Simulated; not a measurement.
Runs of the program on TiAu. Symmetry: Pm-3m, No. 221, cubic system. Conventional cell: a = 3.254 Å, b = 3.254 Å, c = 3.254 Å, α = 90.00°, β = 90.00°, γ = 90.00°. Around Au (site symmetry m-3m) lie 8 Ti at 2.82 Å. Ti (site symmetry m-3m) is surrounded by 8 Au at 2.82 Å. Measurements of this composition are mostly on another form, of space group No. 51.

```tsv
task	spin	cell	target pressure (GPa)	points for each segment of the path	gap on the mesh (eV)	pressure (GPa)
relaxation of cell and atoms	off	relaxed to 10 GPa	10	-	none	10.0
band structure	off	as given	-	14	none	(a)
relaxation of cell and atoms	off	relaxed to 30 GPa	30	-	none	30.0
relaxation of cell and atoms	off	relaxed to 20 GPa	20	-	none	20.0
relaxation of cell and atoms	off	relaxed to 5 GPa	5	-	none	5.0
band structure	SOC, no magnetisation	as given	-	14	none	-5.8
relaxation of cell and atoms	off	relaxed to 2 GPa	2	-	none	2.0
relaxation of cell and atoms	off	relaxed	0	-	none	0.0
```

Alike in all rows: level PBEsol; potentials or basis built-in PAW; k mesh 8 × 8 × 8; cutoff (eV) 420; smearing fermi-dirac 0.05 eV.

Problem. Estimate the missing entries.

Solution. (a) -5.0.

Caveats: the PAW data sets come from PBE, with cores solved anew for the run's functional, which leaves a small shift of forces and pressure; the plane-wave basis is chosen anew once the cell has moved, so the energies of steps on either side of that aren't comparable (some runs); spin-orbit coupling is left out, which moves the levels of the heavy elements (some runs).

A k mesh can miss the band edges, and rows without SOC leave out spin-orbit coupling on Au.

A gap of «none» marks a metal or a gap under the smearing width.

Wall-clock times with 2 atoms in the input: PBEsol band structure, 1.7 s; PBEsol cell relaxation (6 runs), 3.3 to 4.1 s each; PBEsol band structure with spin-orbit coupling, 8 s. They ran on 2 threads of Intel Xeon Platinum 8488C (Sapphire Rapids). Launch command: `dft run input.yaml --threads 2 --pin off --max-ram 5632MiB --backend cpu --events-out ev --progress --plain --runs-dir out`. This isn't a like-for-like benchmark. The hosts were shared, and the program was a development build.
